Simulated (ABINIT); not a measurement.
Runs of ABINIT 10.8.3 (patched build) on CrTe2. The structure is trigonal, space group P-3m1 (No. 164). Conventional cell: a = 3.863 Å, b = 3.863 Å, c = 6.200 Å, α = 90.00°, β = 90.00°, γ = 120.00°. Te (site symmetry 3m) has 3 Cr at 2.71 Å as nearest neighbours. Cr (site symmetry -3m) has 6 Te at 2.71 Å as nearest neighbours. The cell is a database's computed one.

| level | potentials or basis | k mesh | gap on the mesh (eV) | pressure (GPa) | moment (μB) | largest force (eV/Å) |
| --- | --- | --- | --- | --- | --- | --- |
| PBE | JTH PAW PBE v2.0 | 3 × 3 × 2 | none | (a) | 2.56 | 0.15 |
| LDA | JTH PAW LDA v2.0 | 3 × 3 × 2 | none | -4.7 | 2.56 | 0.25 |
| PBEsol | JTH PAW PBE v2.0 | 5 × 5 × 3 | none | -3.4 | (c) | (b) |
| LDA | JTH PAW LDA v2.0 | 5 × 5 × 3 | none | -5.5 | (d) | 0.37 |
| PBEsol | JTH PAW PBE v2.0 | 3 × 3 × 2 | none | -2.7 | 2.56 | 0.05 |
| PBE | JTH PAW PBE v2.0 | 5 × 5 × 3 | none | -0.3 | 2.39 | 0.01 |

Alike in all rows: task single point; spin collinear, ferromagnetic start; cell as given; cutoff (eV) 626; smearing fermi-dirac 0.05 eV; the mesh is coarse, so values aren't converged.

Fill in the values left out.

(a) 0.4; (b) 0.18; (c) 2.38; (d) 2.36.

Caveats: all runs use coarse meshes; a cell with one magnetic atom can't hold antiferromagnetic order, which such compounds often take; this functional lacks dispersion, which binds the layers, so the pressure and a relaxed spacing across them are unreliable (some runs); the PAW data sets were made with another functional, which shifts forces and pressure a little (some runs).

A k mesh can miss the band edges, and the runs leave out spin-orbit coupling on Te.

A gap of «none» marks a metal or a gap under the smearing width.

Wall times with 3 atoms in the input: LDA single point (2 runs), 35 to 70 s each; PBE single point (2 runs), 50 to 87 s each; PBEsol single point (2 runs), 80 s to 2.2 min each. They ran on one thread of Arm Neoverse V1. Launch command: `abinit run.abi > log 2>&1`. Each time covers all that its run computed. The hosts were shared with other jobs, which can slow a run.
